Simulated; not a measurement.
A crystal relaxed with r2SCAN has space group P2_1 (No. 4) and a = 6.962 Å, b = 7.118 Å, c = 9.049 Å, β = 107.6°.

```tsv
atom	site	x	y	z
K	2a	0.7439	0.4955	0.9376
Xx	2a	0.7682	0.5028	0.4456
Ge	2a	0.2192	0.4698	0.3172
Se	2a	0.5820	0.9183	0.4238
Se	2a	0.0173	0.7419	0.2821
Se	2a	0.0262	0.7298	0.7334
Se	2a	0.4171	0.4653	0.1512
```

r2SCAN gives an indirect gap of 2.11 eV, from Γ to Y₂; the least direct gap is 2.13 eV at B–Γ (0.70 of the way from B). A second conduction valley, at B, lies only 9 meV higher, so their order isn't settled. With HSE06 the valence top lies at Γ and the conduction bottom at Y₂, 2.63 eV higher; the smallest vertical gap, at B–Γ (0.70 of the way from B), is 2.66 eV. A second conduction valley, at B, lies only 23 meV higher, so their order isn't settled. With PBE the valence top lies at Γ and the conduction bottom at Y₂, 1.75 eV higher; the smallest vertical gap, at B–Γ (0.70 of the way from B), is 1.77 eV. Least and direct gap differ so little that the kind isn't settled. A second conduction valley, at B, lies only 15 meV higher, so their order isn't settled. Meshes: r2SCAN 4×4×4, HSE06 2×2×2, PBE 4×4×4. r2SCAN's ε∞ is 5.7, 5.6 and 4.2 along x, y and z.

Problem. Which element is Xx?
A. Y
B. La
C. Sc
D. Lu

Solution. B. Xx is La: a 14-atom cell of KLaGeSe4 (P2_1) from a materials database. Around K lie 8 Se at 3.41–3.95 Å; around La lie 7 Se at 3.03–3.21 Å; around Ge lie 4 Se at 2.33–2.36 Å; around Se lie 1 Ge at 2.36 Å and 2 La at 3.07–3.21 Å and 1 K at 3.41 Å; around Se lie 1 Ge at 2.36 Å and 2 La at 3.09–3.10 Å and 2 K at 3.46–3.58 Å; around Se lie 1 Ge at 2.36 Å and 2 La at 3.13–3.14 Å and 2 K at 3.48–3.50 Å; around Se lie 1 Ge at 2.33 Å and 1 La at 3.03 Å and 3 K at 3.41–3.95 Å.

Calculated for a static, non-magnetic cell.

The runs are scalar-relativistic, without spin-orbit coupling.

The meshes of the hybrids are coarse, so their gaps aren't converged to the digits shown.

For a response run the program warns that the ground state's bands aren't all converged, so ε∞ carries an extra error.

Run times: 7 timed runs behind this (inputs of 14 atoms) needed 22 s to 5.7 min of wall time each (median 95 s), on one NVIDIA H100 GPU, with 2 threads of AMD EPYC 7R13 (Zen 3). For example: r2SCAN single point, 22 s; PBE band structure, 29 s; r2SCAN relaxation, 90 s; PBE relaxation, 95 s; HSE06 single point, 2.5 min. The times give a sense of scale, and aren't a controlled comparison. The hosts were shared, so the times are rough. The program was a development build.
